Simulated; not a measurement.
Runs of the program on CuPd. The structure is trigonal, space group R-3m (No. 166). The conventional cell has a = 2.709 Å, b = 2.709 Å, c = 12.657 Å, α = 90.00°, β = 90.00°, γ = 120.00°. Pd (site symmetry -3m) has 6 Cu at 2.63 Å and 6 Pd at 2.71 Å as nearest neighbours. Around Cu (site symmetry -3m) lie 6 Pd at 2.63 Å and 6 Cu at 2.71 Å. The cell comes from a database or a generator and needn't be the stable form of this composition.

```tsv
task	level	cell	k mesh	cutoff (eV)	points for each segment of the path	mesh quality	gap on the mesh (eV)	pressure (GPa)	V0 of scaled cells (Å³/atom)	relaxed volume (Å³/atom)	B0 (GPa)
relaxation of cell and atoms	PBEsol0	relaxed	6 × 6 × 6	420	-	coarse	none	-	-	13.05	-
single point	PBEsol	as given	11 × 11 × 11	420	-	not flagged	none	-4.0	-	-	-
relaxation of cell and atoms	r2SCAN+rVV10	relaxed	11 × 11 × 11	500	-	not flagged	none	0.0	-	13.18	-
equation of state	HSE06	as given	8 × 8 × 8	420	-	not flagged	-	-	13.64	-	(a)
single point	B3LYP	as given	6 × 6 × 6	420	-	coarse	none	-	-	-	-
band structure	HSE06	as given	6 × 6 × 6	420	4	coarse	none	-	-	-	-
equation of state	r2SCAN	as given	11 × 11 × 11	500	-	not flagged	-	-	13.36	-	173
single point	r2SCANh	as given	6 × 6 × 6	500	-	coarse	none	-	-	-	-
relaxation of cell and atoms	HSE03	relaxed	6 × 6 × 6	420	-	coarse	none	-	-	13.60	-
relaxation of cell and atoms	r2SCAN	relaxed	11 × 11 × 11	500	-	not flagged	none	0.0	-	13.36	-
relaxation of cell and atoms	r2SCAN+D3(BJ)	relaxed	11 × 11 × 11	500	-	not flagged	none	0.0	-	(b)	-
band structure	BLYP	as given	11 × 11 × 11	420	14	not flagged	none	14.5	-	-	-
```

Alike in all rows: potentials or basis built-in PAW; no spin polarisation; smearing fermi-dirac 0.05 eV.

Estimate the missing entries.

(a) 151; (b) 13.09.

Caveats: some runs use coarse meshes; the PAW data sets come from PBE, with cores solved anew for the run's functional, which leaves a small shift of forces and pressure; the plane-wave basis is chosen anew once the cell has moved, so the energies of steps on either side of that aren't comparable (some runs); pairwise dispersion overbinds metals, which lowers pressure and volume (some runs); the cell was scaled at fixed shape and fractional positions, which overstates the stiffness of a crystal with free parameters, most of all of layers and chains (some runs); the potentials were made for another functional, which shifts forces and pressure (some runs).

A k mesh can miss the band edges, and the runs leave out spin-orbit coupling on Pd.

A gap of «none» marks a metal or a gap under the smearing width.

Not every run made on this cell is shown here.

Run times: 12 timed runs behind this (inputs of 2 atoms) needed 4.6 s to 7.1 min of wall time each (median 38 s), on 1 to 2 threads of various AMD EPYC, Arm Neoverse and Intel Xeon processors, plus one NVIDIA H100 GPU for 4 of the runs. For example: PBEsol single point, 4.6 s on one thread; r2SCAN cell relaxation, 19 s on 2 threads; r2SCAN+D3(BJ) cell relaxation, 35 s on 2 threads; HSE06 band structure, 2.7 min on one NVIDIA H100 GPU, with 2 threads; B3LYP single point, 3.6 min on one NVIDIA H100 GPU, with 2 threads; PBEsol0 cell relaxation, 7.1 min on one NVIDIA H100 GPU, with 2 threads. The times give a sense of scale, and aren't a controlled comparison. The hosts were shared with other jobs. The program was a development build.
